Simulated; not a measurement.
All cells below were computed with r2SCAN (plane-wave PAW, no spin polarisation, atoms fixed as given).

Task: Rank them by the largest force on an atom, smallest first.
A.
Cs2NaYBr6 (500 eV, 4×4×4 mesh on the cell that ran, as a rule the primitive one, fermi-dirac 0.1 eV)
```
Na Br Y Cs
1.0
     0.00000    5.63633    5.63633
     5.63633    0.00000    5.63633
     5.63633    5.63633    0.00000
Na Br Y Cs
1 6 1 2
Direct
  0.50000 0.50000 0.50000
  0.75540 0.24460 0.24460
  0.24460 0.75540 0.24460
  0.24460 0.75540 0.75540
  0.75540 0.24460 0.75540
  0.24460 0.24460 0.75540
  0.75540 0.75540 0.24460
  0.00000 0.00000 0.00000
  0.25000 0.25000 0.25000
  0.75000 0.75000 0.75000
```
B.
Nb3Ga2 (500 eV, 4×4×8 mesh on the cell that ran, as a rule the primitive one, cold 0.1493 eV)
```
Nb Ga
1.0
     6.97681    0.00000    0.00000
     0.00000    6.97681    0.00000
     0.00000    0.00000    3.52771
Nb Ga
6 4
Direct
  0.18000 0.68000 0.50000
  0.32000 0.18000 0.50000
  0.82000 0.32000 0.50000
  0.68000 0.82000 0.50000
  0.00000 0.00000 0.00000
  0.50000 0.50000 0.00000
  0.38000 0.88000 0.00000
  0.12000 0.38000 0.00000
  0.62000 0.12000 0.00000
  0.88000 0.62000 0.00000
```
C.
MoS2 (500 eV, 10×10×10 mesh on the cell that ran, as a rule the primitive one, fermi-dirac 0.1 eV)
```
Mo S
1.0
     1.60009    0.92381    6.22819
    -1.60009    0.92381    6.22819
     0.00000   -1.84762    6.22819
Mo S
1 2
Direct
  0.00000 0.00000 0.00000
  0.25000 0.25000 0.25000
  0.41700 0.41700 0.41700
```

Result: A (0.16 eV/Å), C (0.34 eV/Å), B (0.76 eV/Å).

Origins: MoS2, a database entry at a rescaled volume; Cs2NaYBr6, a database entry at a rescaled volume; Nb3Ga2, a database entry at a rescaled volume.

Run times: 3 timed runs behind this (inputs of 3 to 10 atoms) took 56 s to 2.9 min of wall time each, on one thread of Arm Neoverse V1 or Arm Neoverse V2. Launch command: `dft run input.yaml --threads 1 --pin off --max-ram 2560MiB --backend cpu --events-out ev --progress --plain --runs-dir out`. The hosts were shared with other jobs. The program was a development build.
